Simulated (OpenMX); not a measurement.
# CdSe (Cadmoselite) (P6_3mc) in OpenMX: notebook

The runs below take CdSe (Cadmoselite) through band structure, with PBE.

All numbers are computed with OpenMX 3.8.5; they aren't measurements. Logs are shortened: lines on timing, memory, paths and dates and some standing lists are left out, and cuts for length are marked.

**What was measured.**

A printed reference work, data compilation reports, for a bulk crystal of CdSe at 2 K: band gap 1.841 eV.

The runs below are set against these values where they give the same quantity.

### 1 Starting point

The structure is hexagonal, space group P6_3mc (No. 186). Conventional cell: a = 4.300 Å, b = 4.300 Å, c = 7.020 Å, α = 90.00°, β = 90.00°, γ = 120.00°. Cd (site symmetry 3m) is surrounded by 4 Se at 2.61 to 2.70 Å. Around Se (site symmetry 3m) lie 4 Cd at 2.61 to 2.70 Å.

### 2 Band structure, PBE

The input, CdSe.dat:

```
System.CurrrentDirectory             ./
System.Name                          CdSe
DATA.PATH                            ./DFT_DATA13
level.of.stdout                      1
level.of.fileout                     1
Species.Number                       2
<Definition.of.Atomic.Species
  Cd  Cd7.0-s3p2d2           Cd_PBE13
  Se  Se7.0-s3p2d2           Se_PBE13
Definition.of.Atomic.Species>

Atoms.Number                         4
Atoms.SpeciesAndCoordinates.Unit     FRAC
<Atoms.SpeciesAndCoordinates
    1  Cd    0.6666666667    0.3333333333    0.5000000000   6.000  6.000
    2  Cd    0.3333333333    0.6666666667    0.0000000000   6.000  6.000
    3  Se    0.6666666667    0.3333333333    0.8850000000   3.000  3.000
    4  Se    0.3333333333    0.6666666667    0.3850000000   3.000  3.000
Atoms.SpeciesAndCoordinates>

Atoms.UnitVectors.Unit               Ang
<Atoms.UnitVectors
     4.3000000000    0.0000000000    0.0000000000
    -2.1500000000    3.7239092363    0.0000000000
     0.0000000000    0.0000000000    7.0200000000
Atoms.UnitVectors>

scf.XcType                           GGA-PBE
scf.SpinPolarization                 off
scf.ElectronicTemperature            580.226
scf.energycutoff                     500.0
scf.maxIter                          100
scf.EigenvalueSolver                 band
scf.Kgrid                            7 7 5
scf.Mixing.Type                      rmm-diisk
scf.Init.Mixing.Weight               0.05
scf.Min.Mixing.Weight                0.001
scf.Max.Mixing.Weight                0.3
scf.Mixing.History                   25
scf.Mixing.StartPulay                8
scf.criterion                        1.0e-8
scf.stress.tensor                    on
MD.Type                              nomd
Band.dispersion                      on
Band.Nkpath                          9
<Band.kpath
   17   0.000000  0.000000  0.000000    0.500000  0.000000  0.000000  G M
   10   0.500000  0.000000  0.000000    0.333333  0.333333  0.000000  M K
   20   0.333333  0.333333  0.000000    0.000000  0.000000  0.000000  K G
    9   0.000000  0.000000  0.000000    0.000000  0.000000  0.500000  G A
   17   0.000000  0.000000  0.500000    0.500000  0.000000  0.500000  A L
   10   0.500000  0.000000  0.500000    0.333333  0.333333  0.500000  L H
   20   0.333333  0.333333  0.500000    0.000000  0.000000  0.500000  H A
    9   0.500000  0.000000  0.500000    0.500000  0.000000  0.000000  L M
    9   0.333333  0.333333  0.000000    0.333333  0.333333  0.500000  K H
Band.kpath>
```

Potentials or basis: OpenMX 2013 PBE set, Cd7.0-s3p2d2, Se7.0-s3p2d2, grid cutoff 500 Ry.

Command:

```bash
$ openmx CdSe.dat -nt 1 > CdSe.std
```

CdSe.out:

```text
Required cutoff energy (Ryd) for 3D-grids = 500.0000
      Used cutoff energy (Ryd) for 3D-grids = 498.2461, 498.2461, 516.8569
  Num. of grids of a-, b-, and c-axes = 50, 50, 96

  Num.Grid1.    50
  Num.Grid2.    50
  Num.Grid3.    96

  Cell_Volume =    758.579605224146 (Bohr^3)
  GridVol     =      0.003160748355 (Bohr^3)
  Cell vectors (bohr) of the grid cell (gtv)
    gtv_a =  0.162516435018,  0.000000000000,  0.000000000000
    gtv_b = -0.081258217509,  0.140743361259,  0.000000000000
    gtv_c =  0.000000000000,  0.000000000000,  0.138186212915
    |gtv_a| =  0.162516435018
    |gtv_b| =  0.162516435019
    |gtv_c| =  0.138186212915

***********************************************************

***********************************************************
                  SCF history at MD= 1
***********************************************************

   SCF=   1  NormRD=  1.000000000000  Uele= -14.483637706102
   SCF=   2  NormRD=  1.278089947260  Uele= -14.556665948350
   SCF=   3  NormRD=  1.238744635878  Uele= -14.575538155426
   SCF=   4  NormRD=  0.669377559556  Uele= -14.866066388828
   SCF=   5  NormRD=  0.412989609745  Uele= -14.995564231880
   SCF=   6  NormRD=  0.279657071438  Uele= -15.056039364401
   SCF=   7  NormRD=  0.198071571200  Uele= -15.085868201448
   SCF=   8  NormRD=  0.142628107424  Uele= -15.101629914475
   SCF=   9  NormRD=  0.010286687678  Uele= -15.124051144465
   SCF=  10  NormRD=  0.001821783094  Uele= -15.128719465910
   SCF=  11  NormRD=  0.000542956355  Uele= -15.127664707353
   SCF=  12  NormRD=  0.000025587548  Uele= -15.127752352634
   SCF=  13  NormRD=  0.000005683623  Uele= -15.127739629163
   SCF=  14  NormRD=  0.000001000292  Uele= -15.127739355428
   SCF=  15  NormRD=  0.000000320473  Uele= -15.127739683987
   SCF=  16  NormRD=  0.000000014175  Uele= -15.127739719556
   SCF=  17  NormRD=  0.000000001110  Uele= -15.127739722230

***********************************************************
        Total energy (Hartree) at MD = 1
***********************************************************

  Uele.        -15.127739722230

  Ukin.         84.914754822612
  UH0.        -936.338970390593
  UH1.           0.021949649256
  Una.         -71.456492018225
  Unl.          -1.584038855721
  Uxc0.        -18.162836303394
  Uxc1.        -18.162836303394
  Ucore.       834.141595831035
  Uhub.          0.000000000000
  Ucs.           0.000000000000
  Uzs.           0.000000000000
  Uzo.           0.000000000000
  Uef.           0.000000000000
  UvdW           0.000000000000
  Utot.       -126.626873568425

  Note:
[... 19 lines left out ...]
  (see also PRB 72, 045121(2005) for the energy contributions)

  Chemical potential (Hartree)      -0.171172549235

***********************************************************
           Eigenvalues (Hartree) of SCF KS-eq.
***********************************************************

   Chemical Potential (Hatree) =  -0.17117254923505
   Number of States            =  35.99999999999999
   Eigenvalues
              Up-spin           Down-spin

   kloop=0
   k1=  -0.42857 k2=  -0.42857 k3=  -0.40000

    1   -0.63585098125083  -0.63585098125083
    2   -0.63481038787677  -0.63481038787677
    3   -0.47518523646199  -0.47518523646199
    4   -0.47481845540267  -0.47481845540267
    5   -0.47367031593325  -0.47367031593325
    6   -0.47354863306986  -0.47354863306986
[... 16 lines left out ...]
   23    0.05595810047035   0.05595810047035
   24    0.09281744329700   0.09281744329700
   [... 52 higher levels ...]

   kloop=1
   k1=  -0.42857 k2=  -0.42857 k3=  -0.20000

    1   -0.63683650383959  -0.63683650383959
    2   -0.63412010064158  -0.63412010064158
    3   -0.47653067338900  -0.47653067338900
    4   -0.47521291985857  -0.47521291985857
    5   -0.47262276656800  -0.47262276656800
    6   -0.47161184329923  -0.47161184329923
[... 16 lines left out ...]
   23    0.04651940131828   0.04651940131828
   24    0.11088488786703   0.11088488786703
   [... 52 higher levels ...]

   [... 120 further k-points ...]

   kloop=122
   k1=   0.00000 k2=  -0.00000 k3=   0.00000

    1   -0.65108958816979  -0.65108958816979
    2   -0.63814969455106  -0.63814969455106
    3   -0.48136632546701  -0.48136632546701
    4   -0.48097367527245  -0.48097367527245
    5   -0.47942590016820  -0.47942590016820
    6   -0.47895412664697  -0.47895412664697
[... 16 lines left out ...]
   23    0.03611697621323   0.03611697621323
   24    0.06903815283106   0.06903815283106
   [... 52 higher levels ...]

***********************************************************
                   Mulliken populations
***********************************************************

  Total spin moment (muB)   0.000000000

                    Up spin      Down spin     Sum           Diff
      1   Cd      5.820237505  5.820237505  11.640475010   0.000000000
      2   Cd      5.820237505  5.820237505  11.640475010   0.000000000
      3   Se      3.179762495  3.179762495   6.359524990   0.000000000
      4   Se      3.179762495  3.179762495   6.359524990   0.000000000

 Sum of MulP: up   =    18.00000 down          =    18.00000
              total=    36.00000 ideal(neutral)=    36.00000

  Decomposed Mulliken populations

    1   Cd          Up spin      Down spin     Sum           Diff
            multiple
  s           0    0.446096326  0.446096326   0.892192652   0.000000000
   sum over m      0.446096326  0.446096326   0.892192652   0.000000000
  s           1   -0.001400796 -0.001400796  -0.002801592   0.000000000
   sum over m     -0.001400796 -0.001400796  -0.002801592   0.000000000
  s           2   -0.005198701 -0.005198701  -0.010397401   0.000000000
   sum over m     -0.005198701 -0.005198701  -0.010397401   0.000000000
   sum over m+mul  0.439496829  0.439496829   0.878993658   0.000000000
  px          0    0.123002058  0.123002058   0.246004116   0.000000000
  py          0    0.123087368  0.123087368   0.246174736   0.000000000
  pz          0    0.119298523  0.119298523   0.238597045   0.000000000
   sum over m      0.365387949  0.365387949   0.730775897   0.000000000
  px          1   -0.005318615 -0.005318615  -0.010637230   0.000000000
  py          1   -0.005312627 -0.005312627  -0.010625253   0.000000000
  pz          1   -0.005773258 -0.005773258  -0.011546515   0.000000000
   sum over m     -0.016404499 -0.016404499  -0.032808999   0.000000000
   sum over m+mul  0.348983449  0.348983449   0.697966898   0.000000000
  d3z^2-r^2   0    0.993268146  0.993268146   1.986536293   0.000000000
  dx^2-y^2    0    0.992933991  0.992933991   1.985867982   0.000000000
  dxy         0    0.992937998  0.992937998   1.985875995   0.000000000
  dxz         0    0.995014903  0.995014903   1.990029806   0.000000000
  dyz         0    0.995012155  0.995012155   1.990024310   0.000000000
   sum over m      4.969167193  4.969167193   9.938334385   0.000000000
  d3z^2-r^2   1    0.014987900  0.014987900   0.029975799   0.000000000
  dx^2-y^2    1    0.013031320  0.013031320   0.026062640   0.000000000
  dxy         1    0.013090848  0.013090848   0.026181696   0.000000000
  dxz         1    0.010738229  0.010738229   0.021476458   0.000000000
  dyz         1    0.010741737  0.010741737   0.021483475   0.000000000
   sum over m      0.062590034  0.062590034   0.125180068   0.000000000
   sum over m+mul  5.031757227  5.031757227  10.063514454   0.000000000

    2   Cd          Up spin      Down spin     Sum           Diff
            multiple
  s           0    0.446096326  0.446096326   0.892192652   0.000000000
   sum over m      0.446096326  0.446096326   0.892192652   0.000000000
  s           1   -0.001400796 -0.001400796  -0.002801592   0.000000000
   sum over m     -0.001400796 -0.001400796  -0.002801592   0.000000000
  s           2   -0.005198701 -0.005198701  -0.010397401   0.000000000
   sum over m     -0.005198701 -0.005198701  -0.010397401   0.000000000
   sum over m+mul  0.439496829  0.439496829   0.878993658   0.000000000
  px          0    0.123002058  0.123002058   0.246004116   0.000000000
  py          0    0.123087368  0.123087368   0.246174736   0.000000000
  pz          0    0.119298523  0.119298523   0.238597045   0.000000000
   sum over m      0.365387949  0.365387949   0.730775897   0.000000000
  px          1   -0.005318615 -0.005318615  -0.010637230   0.000000000
  py          1   -0.005312627 -0.005312627  -0.010625253   0.000000000
  pz          1   -0.005773258 -0.005773258  -0.011546515   0.000000000
   sum over m     -0.016404499 -0.016404499  -0.032808999   0.000000000
   sum over m+mul  0.348983449  0.348983449   0.697966898   0.000000000
  d3z^2-r^2   0    0.993268146  0.993268146   1.986536293   0.000000000
  dx^2-y^2    0    0.992933991  0.992933991   1.985867982   0.000000000
  dxy         0    0.992937998  0.992937998   1.985875995   0.000000000
  dxz         0    0.995014903  0.995014903   1.990029806   0.000000000
  dyz         0    0.995012155  0.995012155   1.990024310   0.000000000
   sum over m      4.969167193  4.969167193   9.938334385   0.000000000
[... 40 lines left out ...]
    4   Se          Up spin      Down spin     Sum           Diff
            multiple
  s           0    0.950426655  0.950426655   1.900853309   0.000000000
   sum over m      0.950426655  0.950426655   1.900853309   0.000000000
  s           1    0.001832120  0.001832120   0.003664239   0.000000000
   sum over m      0.001832120  0.001832120   0.003664239   0.000000000
  s           2    0.000835459  0.000835459   0.001670918   0.000000000
   sum over m      0.000835459  0.000835459   0.001670918   0.000000000
   sum over m+mul  0.953094233  0.953094233   1.906188466   0.000000000
  px          0    0.737106621  0.737106621   1.474213241   0.000000000
  py          0    0.737064260  0.737064260   1.474128521   0.000000000
  pz          0    0.747117719  0.747117719   1.494235439   0.000000000
   sum over m      2.221288601  2.221288601   4.442577201   0.000000000
  px          1   -0.005904917 -0.005904917  -0.011809834   0.000000000
  py          1   -0.005900111 -0.005900111  -0.011800222   0.000000000
  pz          1   -0.006187622 -0.006187622  -0.012375245   0.000000000
   sum over m     -0.017992650 -0.017992650  -0.035985300   0.000000000
   sum over m+mul  2.203295950  2.203295950   4.406591901   0.000000000
  d3z^2-r^2   0    0.008694284  0.008694284   0.017388568   0.000000000
  dx^2-y^2    0    0.009672944  0.009672944   0.019345888   0.000000000
  dxy         0    0.009679250  0.009679250   0.019358500   0.000000000
  dxz         0    0.008565192  0.008565192   0.017130384   0.000000000
  dyz         0    0.008571971  0.008571971   0.017143941   0.000000000
   sum over m      0.045183640  0.045183640   0.090367280   0.000000000
  d3z^2-r^2   1   -0.008571807 -0.008571807  -0.017143613   0.000000000
  dx^2-y^2    1   -0.004363552 -0.004363552  -0.008727104   0.000000000
  dxy         1   -0.004362466 -0.004362466  -0.008724933   0.000000000
  dxz         1   -0.002258690 -0.002258690  -0.004517380   0.000000000
  dyz         1   -0.002254813 -0.002254813  -0.004509626   0.000000000
   sum over m     -0.021811329 -0.021811329  -0.043622657   0.000000000
   sum over m+mul  0.023372311  0.023372311   0.046744623   0.000000000

***********************************************************
       xyz-coordinates (Ang) and forces (Hartree/Bohr)
***********************************************************

<coordinates.forces
  4
    1    Cd     2.15000   1.24130   3.51000   0.000118608262 -0.000058479504  0.006409517348
    2    Cd    -0.00000   2.48261   0.00000  -0.000118607784  0.000058479300  0.006409517341
    3    Se     2.15000   1.24130   6.21270   0.000133702855 -0.000067369715 -0.006413868095
    4    Se    -0.00000   2.48261   2.70270  -0.000133703334  0.000067369920 -0.006413868092
coordinates.forces>

***********************************************************
       Fractional coordinates of the final structure
***********************************************************

     1     Cd     0.66666666670000   0.33333333330000   0.50000000000000
     2     Cd     0.33333333330000   0.66666666670000   0.00000000000000
     3     Se     0.66666666670000   0.33333333330000   0.88500000000000
     4     Se     0.33333333330000   0.66666666670000   0.38500000000000
```

It took 2.2 min on 1 thread of Arm Neoverse V1, shared host; peak memory 1.2 GiB.

What came out:

```yaml
Free_energy: -3445.6928 eV
Pressure: 3.6 GPa
Largest_force: 0.330 eV/Å
Band_gap_on_the_k_mesh: 0.89 eV, direct
Band_gap_along_the_path: 0.89 eV, direct
Mulliken_charges: Cd +0.36; Se -0.36 e
```

Forces in eV/Å, atoms in the order of the input:
```
Cd   0.006 -0.003  0.330
Cd  -0.006  0.003  0.330
Se   0.007 -0.003 -0.330
Se  -0.007  0.003 -0.330
```

Levels at the corners of the path, in eV from the valence-band top:
```csv
point,band 14,band 15,band 16,band 17,band 18,band 19,band 20,band 21,band 22,band 23
Γ,-0.75,-0.74,-0.01,-0.01,0.00,0.89,2.22,5.86,5.86,6.12
M,-3.72,-2.58,-1.89,-1.25,-0.85,3.34,3.37,4.91,6.29,6.68
K,-3.84,-3.11,-1.82,-1.81,-1.81,4.55,4.87,4.87,7.25,7.25
Γ,-0.75,-0.74,-0.01,-0.01,0.00,0.89,2.22,5.86,5.86,6.12
A,-2.56,-0.39,-0.39,-0.39,-0.39,2.49,2.49,6.05,6.05,6.26
L,-4.24,-1.41,-1.41,-1.30,-1.30,3.06,3.06,4.83,4.83,8.19
H,-4.12,-2.53,-2.53,-1.07,-1.07,3.88,3.88,6.13,6.13,6.35
A|L,-2.56,-0.39,-0.39,-0.39,-0.39,2.49,2.49,6.05,6.05,6.26
M|K,-3.72,-2.58,-1.89,-1.25,-0.85,3.34,3.37,4.91,6.29,6.68
H,-4.12,-2.53,-2.53,-1.07,-1.07,3.88,3.88,6.13,6.13,6.35
```

Caveat: Mulliken charges move with the basis; the basis of atomic orbitals isn't converged, which shifts pressures, moduli and gaps.

### 3 Band structure, PBE, non-collinear spin, zero start, spin-orbit coupling

The input, CdSe.dat:

```
System.CurrrentDirectory             ./
System.Name                          CdSe
DATA.PATH                            ./DFT_DATA13
level.of.stdout                      1
level.of.fileout                     1
Species.Number                       2
<Definition.of.Atomic.Species
  Cd  Cd7.0-s3p2d2           Cd_PBE13
  Se  Se7.0-s3p2d2           Se_PBE13
Definition.of.Atomic.Species>

Atoms.Number                         4
Atoms.SpeciesAndCoordinates.Unit     FRAC
<Atoms.SpeciesAndCoordinates
    1  Cd    0.6666666667    0.3333333333    0.5000000000   6.000  6.000     0.00    0.00    0.00    0.00  0  off
    2  Cd    0.3333333333    0.6666666667    0.0000000000   6.000  6.000     0.00    0.00    0.00    0.00  0  off
    3  Se    0.6666666667    0.3333333333    0.8850000000   3.000  3.000     0.00    0.00    0.00    0.00  0  off
    4  Se    0.3333333333    0.6666666667    0.3850000000   3.000  3.000     0.00    0.00    0.00    0.00  0  off
Atoms.SpeciesAndCoordinates>

Atoms.UnitVectors.Unit               Ang
<Atoms.UnitVectors
     4.3000000000    0.0000000000    0.0000000000
    -2.1500000000    3.7239092363    0.0000000000
     0.0000000000    0.0000000000    7.0200000000
Atoms.UnitVectors>

scf.XcType                           GGA-PBE
scf.SpinPolarization                 nc
scf.SpinOrbit.Coupling               on
scf.ElectronicTemperature            580.226
scf.energycutoff                     500.0
scf.maxIter                          100
scf.EigenvalueSolver                 band
scf.Kgrid                            5 5 3
scf.Mixing.Type                      rmm-diisk
scf.Init.Mixing.Weight               0.05
scf.Min.Mixing.Weight                0.001
scf.Max.Mixing.Weight                0.3
scf.Mixing.History                   25
scf.Mixing.StartPulay                8
scf.criterion                        1.0e-7
MD.Type                              nomd
Band.dispersion                      on
Band.Nkpath                          9
<Band.kpath
   11   0.000000  0.000000  0.000000    0.500000  0.000000  0.000000  G M
    7   0.500000  0.000000  0.000000    0.333333  0.333333  0.000000  M K
   13   0.333333  0.333333  0.000000    0.000000  0.000000  0.000000  K G
    6   0.000000  0.000000  0.000000    0.000000  0.000000  0.500000  G A
   11   0.000000  0.000000  0.500000    0.500000  0.000000  0.500000  A L
    7   0.500000  0.000000  0.500000    0.333333  0.333333  0.500000  L H
   13   0.333333  0.333333  0.500000    0.000000  0.000000  0.500000  H A
    6   0.500000  0.000000  0.500000    0.500000  0.000000  0.000000  L M
    6   0.333333  0.333333  0.000000    0.333333  0.333333  0.500000  K H
Band.kpath>
```

Potentials or basis: OpenMX 2013 PBE set, Cd7.0-s3p2d2, Se7.0-s3p2d2, grid cutoff 500 Ry.

Command:

```bash
$ openmx CdSe.dat -nt 1 > CdSe.std
```

It took 5 min on 1 thread of Arm Neoverse V1, shared host; peak memory 1.8 GiB.

Results (log left out):

```
Free energy             : -3445.8025 eV
Largest force           : 0.333 eV/Å
Band gap on the k mesh  : 0.77 eV, direct
Band gap along the path : 0.77 eV, direct
Net moment              : 0.00 μB per cell
Mulliken charges        : Cd +0.36; Se -0.36 e
```

Forces on the atoms (eV/Å):
```
Cd   0.006 -0.003  0.333
Cd  -0.006  0.003  0.333
Se   0.007 -0.003 -0.333
Se  -0.007  0.003 -0.333
```

Levels at the corners of the path, in eV from the valence-band top:
```csv
point,band 34,band 35,band 36,band 37,band 38,band 39
Γ,-0.01,0.00,0.00,0.77,0.77,2.10
M,-1.39,-0.95,-0.95,3.19,3.19,3.27
K,-1.92,-1.83,-1.83,4.43,4.43,4.58
Γ,-0.01,0.00,0.00,0.77,0.77,2.10
A,-0.39,-0.39,-0.39,2.37,2.37,2.37
L,-1.38,-1.38,-1.38,2.94,2.94,2.94
H,-1.21,-1.16,-1.16,3.72,3.72,3.79
A|L,-0.39,-0.39,-0.39,2.37,2.37,2.37
M|K,-1.39,-0.95,-0.95,3.19,3.19,3.27
H,-1.21,-1.16,-1.16,3.72,3.72,3.79
```

Caveat: Mulliken charges move with the basis; total energies with and without spin-orbit coupling shouldn't be compared in this program; the basis of atomic orbitals isn't converged, which shifts pressures, moduli and gaps.

(Part 1 of 2 ends here.)
